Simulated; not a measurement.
Runs of the program on Cu3Sn. The structure is cubic, space group Fm-3m (No. 225). Conventional cell: a = 6.166 Å, b = 6.166 Å, c = 6.166 Å, α = 90.00°, β = 90.00°, γ = 90.00°. Sn (site symmetry m-3m) is surrounded by 8 Cu at 2.67 Å. Around Cu (site symmetry -43m) lie 4 Sn at 2.67 Å and 4 Cu at 2.67 Å. Cu (site symmetry m-3m) is surrounded by 8 Cu at 2.67 Å. The cell comes from a database or a generator and needn't be the stable form of this composition.

```tsv
task	level	spin	smearing	points for each segment of the path	gap on the mesh (eV)	pressure (GPa)
single point	PBE	off	gaussian 0.1 eV	-	none	0.2
band structure	PBEsol	off	fermi-dirac 0.05 eV	14	none	-6.1
single point	RPBE	off	gaussian 0.05 eV	-	none	(a)
band structure	PBEsol	SOC, no magnetisation	fermi-dirac 0.05 eV	14	none	-6.1
```

Alike in all rows: potentials or basis built-in PAW; cell as given; k mesh 8 × 8 × 8; cutoff (eV) 420.

**Question.** Estimate the missing entries.

**Answer.** (a) 3.9.

Caveats: the PAW data sets come from PBE, with cores solved anew for the run's functional, which leaves a small shift of forces and pressure (some runs); spin-orbit coupling is left out, which moves the levels of the heavy elements (some runs).

A k mesh can miss the band edges, and rows without SOC leave out spin-orbit coupling on Sn.

A gap of «none» marks a metal or a gap under the smearing width.

Wall times with 4 atoms in the input: RPBE single point, 2.8 s; PBE single point, 3.2 s; PBEsol band structure, 10 s; PBEsol band structure with spin-orbit coupling, 98 s. They ran on 2 threads of Arm Neoverse V1 or Arm Neoverse V2. Each time covers all that its run computed. The hosts were shared, and the program was a development build.
